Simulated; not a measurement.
What does this script print? It uses the DFT code, driven from Python.

The script, `znfe3c.py`:
```python
'''Heat of formation of ZnFe3C at zero temperature, after relaxing cells and atoms.'''

from collections import Counter
import warnings

import dft as az
import numpy as np

POLARISED = {'ZnFe3C', 'Fe'}


def compute(name, crystal):
    calc = (
        crystal.calculation()
        .functional(az.Functional.PBESOL)
        .accuracy('medium')
        .scf(self_checks='low')
        .basis(520)
        .kpoints(spacing=0.26)
        .occupations('cold', width=0.05)
        .stress()
    )
    if name in POLARISED:
        calc = calc.spin('collinear')
    calc = calc.relax(force_tolerance=0.01, max_steps=40, cell=True)
    return calc.run()


def counts(outcome):
    return Counter(site.symbol for site in outcome.lattice.sites)

def formation_energy(outcome, mu):
    n = counts(outcome)
    return (outcome.report['energy_sigma0_ev'] - sum(k * mu[element] for element, k in n.items())) / sum(n.values())


def volume_per_atom(outcome):
    return abs(np.linalg.det(outcome.lattice.cell_ang)) / len(outcome.lattice.sites)


def main() -> None:
    warnings.simplefilter('ignore', az.DeckWarning)

    phases = {}
    znfe3c = (
        az.Lattice.of((3.77289, 0.0, 0.0), (0.0, 3.77289, 0.0), (0.0, 0.0, 3.77289))
        .atom('Zn', (0.0, 0.0, 0.0))
        .atom('Fe', (0.5, 0.0, 0.5))
        .atom('Fe', (0.0, 0.5, 0.5))
        .atom('Fe', (0.5, 0.5, 0.0))
        .atom('C', (0.5, 0.5, 0.5))
        .moments(Fe=3.5)
    )
    phases['ZnFe3C'] = znfe3c
    zn = (
        az.Lattice.from_parameters(2.67, 2.67, 4.966, alpha=90, beta=90, gamma=120)
        .space_group(194)
        .atom('Zn', (1 / 3, 2 / 3, 0.25))
    )
    phases['Zn'] = zn
    fe = (
        az.Lattice.bcc(2.886)
        .space_group(229)
        .atom('Fe', (0.0, 0.0, 0.0))
        .primitive()
        .moments(Fe=3.5)
    )
    phases['Fe'] = fe
    c = (
        az.Lattice.of((1.228029, 0.709003, 3.347011), (-1.228029, 0.709003, 3.347011), (0.0, -1.418005, 3.347011))
        .atom('C', (0.836, 0.836, 0.836))
        .atom('C', (0.164, 0.164, 0.164))
    )
    phases['C'] = c

    done = {name: compute(name, crystal) for name, crystal in phases.items()}

    # energy of one atom in its reference phase
    references = {'Zn': 'Zn', 'Fe': 'Fe', 'C': 'C'}
    mu = {element: done[name].report['energy_sigma0_ev'] / len(done[name].lattice.sites) for element, name in references.items()}

    target = done['ZnFe3C']
    heat = formation_energy(target, mu)
    n = counts(target)
    print('cell content:', dict(n), ' volume', round(volume_per_atom(target), 3), 'A^3/atom')
    print('formation energy', round(heat, 4), 'eV/atom,', round(heat * sum(n.values()), 4), 'eV per cell')
    print('bound against the elements' if heat < 0 else 'unbound against the elements')


if __name__ == '__main__':
    main()
```

```console
$ python znfe3c.py
cell content: {<Element.ZN: 'Zn'>: 1, <Element.FE: 'Fe'>: 3, <Element.C: 'C'>: 1}  volume 10.286 A^3/atom
formation energy -0.0506 eV/atom, -0.2529 eV per cell
bound against the elements
```

What to keep in mind:
- These settings explore the input space; cutoff and mesh may be short of convergence.
- The magnetic order follows from the starting moments and needn't be the lowest.
- For the metals among these phases the mesh is modest: differences between phases can be off by up to 40 meV an atom.
- The cells come from databases of deposited and of computed structures, and not all need be stable phases.
- The compound is the structure given, not necessarily its lowest; energies are at zero temperature, with no correction for gases. Magnetic phases start from parallel moments and may not end in their lowest magnetic state. A semilocal functional's error on such energies is often 0.05 to 0.1 eV an atom, and 0.1 to 0.3 eV against gases such as O2 or F2.
- Hardware and time: 90 s on 1 thread of Arm Neoverse V1, on a shared host, peak memory 0.51 GiB.
